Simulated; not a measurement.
Method: DFT PBEsol, scalar-relativistic, plane waves, PAW.

Plane waves to 420 eV, a k mesh through Γ of 9×9×8 on the computed 3-atom cell and Gaussian smearing (0.10 eV); no spin polarisation.

Structure with the computed forces (eV/Å) in the last three columns:

```xyz
3
Lattice="4.4642 0.0000 0.0000 -2.2321 3.8661 0.0000 0.0000 0.0000 5.5726" Properties=species:S:1:pos:R:3:forces:R:3 pbc="T T T" pressure_GPa=-5.02
Ba    0.0000    0.0000   -0.2666    0.0000    0.0000    0.5680
Al    2.2321    1.2887    2.6888    0.0000    0.0000   -0.0800
Si    0.0000    2.5774    3.1504    0.0000    0.0000   -0.4880
```

Stress tensor (GPa, compression positive):

```
-5.27  0.00  0.00
 0.00 -5.27  0.00
 0.00  0.00 -4.53
```

Timing: the PBEsol single point behind this (3 atoms in its input) needed 7.3 s of wall time on one thread (processor not recorded). The program was a development build.
